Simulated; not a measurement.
Crystal: BiRh.

```xyz
4
Lattice="4.0940 0.0000 0.0000 -2.0470 3.5455 0.0000 0.0000 0.0000 5.6630" Properties=species:S:1:pos:R:3 pbc="T T T"
Bi    2.0470    1.1818    4.2473
Bi    0.0000    2.3637    1.4158
Rh    0.0000    0.0000    2.8315
Rh    0.0000    0.0000    0.0000
```

- Program: an electronic-structure code
- Task: single point
- Functional: PBEsol
- Potentials or basis: built-in PAW
- Cutoff: 420 eV (not typed: the program's choice for these potentials)
- k mesh: 8 × 8 × 5
- Occupations: fermi-dirac, width 0.05 eV
- Spin: no spin polarisation

On this cell: pressure 0.4 GPa; largest force under 0.003 eV/Å; band gap on the k mesh none (metal or under the smearing width).

The same run follows on a disturbed copy (atoms moved at random, drawn with an rms of 0.05 Å):

```
CELL_PARAMETERS angstrom
4.09400 0.00000 0.00000
-2.04700 3.54551 0.00000
0.00000 0.00000 5.66300
ATOMIC_POSITIONS crystal
Bi 0.65438 0.33491 0.73908
Bi 0.33395 0.65684 0.25007
Rh 0.00038 0.00494 0.50531
Rh 0.01066 0.00266 0.00383
```

Problem. What changes?

Solution. The energy (extrapolated to zero smearing) moves by +13.6 meV/atom; pressure 0.8 GPa; largest force 0.795 eV/Å; band gap on the k mesh none (metal or under the smearing width).

Forces in eV/Å, atoms in the order of the input:
```
Bi   0.543  0.057  0.578
Bi  -0.126  0.391 -0.158
Rh  -0.189 -0.226 -0.301
Rh  -0.228 -0.222 -0.120
```

Stress tensor (GPa, compression positive):
```
0.59 1.14 0.27
1.14 1.74 0.02
0.27 0.02 0.18
```

Caveats: spin-orbit coupling is left out, which moves the levels of the heavy elements; the PAW data sets come from PBE, with cores solved anew for the run's functional, which leaves a small shift of forces and pressure.

Timing: of two timed runs behind this (PBEsol single point; inputs of 4 atoms), the shorter took 2.3 s of wall time and the longer 19 s, on 2 threads of Arm Neoverse V2. Launch command: `dft run input.yaml --threads 2 --pin off --max-ram 5632MiB --backend cpu --events-out ev --progress --plain --runs-dir out`. The hosts were shared with other jobs. The program was a development build.
